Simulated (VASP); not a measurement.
Here is a VASP 6.6.1 calculation.

INCAR

```
PREC = Accurate ; ENCUT = 900
EDIFF = 1E-7 ; ISMEAR = -1
SIGMA = 0.05 ; LREAL = F
LASPH = T ; NELM = 120
ALGO = Normal ; ISIF = 2
LWAVE = F ; LCHARG = F
ISPIN = 2 ; MAGMOM = 0 0 0 1 0
LORBIT = 11 ; LMAXMIX = 6
GGA = PE ; NBANDS = 34
```

File KPOINTS:

```
regular mesh
0
Gamma
  5 5 4
```

The input POSCAR:

```
CeBPt3
1.0
    4.0043300000      0.0000000000      0.0000000000
    0.0000000000      4.0043300000      0.0000000000
    0.0000000000      0.0000000000      5.0754700000
Pt Ce B
3 1 1
Direct
    0.5000000000      0.0000000000      0.5209000000
    0.0000000000      0.5000000000      0.5209000000
    0.5000000000      0.5000000000      0.1201000000
    0.0000000000      0.0000000000      0.0000000000
    0.5000000000      0.5000000000      0.6800000000
```

KPOINTS_OPT

```
path GXMGZRAZ,XR,MA
20
line-mode
reciprocal
 0.0000000000  0.0000000000  0.0000000000  G
 0.0000000000  0.5000000000  0.0000000000  X

 0.0000000000  0.5000000000  0.0000000000  X
 0.5000000000  0.5000000000  0.0000000000  M

 0.5000000000  0.5000000000  0.0000000000  M
 0.0000000000  0.0000000000  0.0000000000  G

 0.0000000000  0.0000000000  0.0000000000  G
 0.0000000000  0.0000000000  0.5000000000  Z

 0.0000000000  0.0000000000  0.5000000000  Z
 0.0000000000  0.5000000000  0.5000000000  R

 0.0000000000  0.5000000000  0.5000000000  R
 0.5000000000  0.5000000000  0.5000000000  A

 0.5000000000  0.5000000000  0.5000000000  A
 0.0000000000  0.0000000000  0.5000000000  Z

 0.0000000000  0.5000000000  0.0000000000  X
 0.0000000000  0.5000000000  0.5000000000  R

 0.5000000000  0.5000000000  0.0000000000  M
 0.5000000000  0.5000000000  0.5000000000  A
```

Potentials or basis: VASP PAW PBE potentials, release 64 (Pt, Ce, B_h).

Launch:

```sh
$ cat potpaw_PBE.64/Pt/POTCAR potpaw_PBE.64/Ce/POTCAR potpaw_PBE.64/B_h/POTCAR > POTCAR
$ mpirun -np 1 vasp_std > vasp.out
```

Problem. What does it give for the band gap along the path?

Solution. None (metal or under the smearing width).

Problem. Predict the net moment.

Solution. 0.69 μB per cell.

Forces on the atoms (eV/Å):
```
Pt   0.000  0.000 -0.486
Pt   0.000  0.000 -0.486
Pt   0.000  0.000 -0.628
Ce   0.000  0.000 -0.003
B    0.000  0.000  1.604
```

Caveat: the magnetic or orbital state may not be the lowest; spin-orbit coupling is left out, which moves the levels of the heavy elements; without U or exact exchange the f levels are misplaced, which can close gaps and shift moments and volumes; forces of over 1 eV/Å show positions far from the minimum, so gaps and moduli don't describe the material at rest. The state reached can hang on the start; a lower one may exist.

The PBE band structure behind this (5 atoms in its input) needed 19 min of wall time on one MPI rank of Intel Xeon 6975P-C (Granite Rapids). The host was shared with other jobs.
